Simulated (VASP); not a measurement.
ZrO2: single point with LDA

The system is ZrO2.

```
Zr O
1.0
     0.00000    2.40825    2.40825
     2.40825    0.00000    2.40825
     2.40825    2.40825    0.00000
Zr O
1 2
Direct
  0.00000 0.00000 0.00000
  0.25000 0.25000 0.25000
  0.75000 0.75000 0.75000
```

Measurements of this composition are mostly on another form, of space group No. 14.

The cell isn't the ideal one: strain -0.050 along x and y, -0.050 along z, atoms carried along.

```yaml
Program: VASP 6.6.1
Task: single point
Functional: LDA
Potentials_or_basis: VASP PAW LDA potentials, release 64 (Zr_sv, O)
Cutoff: 520 eV
k_mesh: 8 × 8 × 8
Occupations: gaussian, width 0.05 eV
Spin: no spin polarisation
Dipole_correction: no
Further_INCAR_settings: ALGO = Normal; EDIFF = 1e-06; NBANDS = 19
```

* Pressure: 46.6 GPa
* Band gap on the k mesh: 3.64 eV, indirect (least direct gap 4.25 eV)

Levels at points of the mesh, in eV from the valence-band top:
```csv
k point,band 9,band 10,band 11,band 12,band 13,band 14,band 15,band 16
"(0.00, 0.00, 0.00)",-6.33,-0.61,-0.61,-0.61,3.64,3.64,7.64,11.55
"(0.50, 0.00, 0.00)",-2.86,-2.62,-1.76,-1.76,4.53,4.53,7.77,9.24
"(0.50, 0.50, 0.00)",-3.38,-1.78,-1.78,0.00,4.25,5.56,7.50,8.79
```

It took 8 s on 1 thread of Intel(R) Xeon(R) 6975P-C (Granite Rapids), on a shared host, peak memory 0.14 GiB.

Caveat: so large a pressure means that the cell lies far from this level's equilibrium, or that cutoff or potentials fall short. A k mesh can miss the band edges.
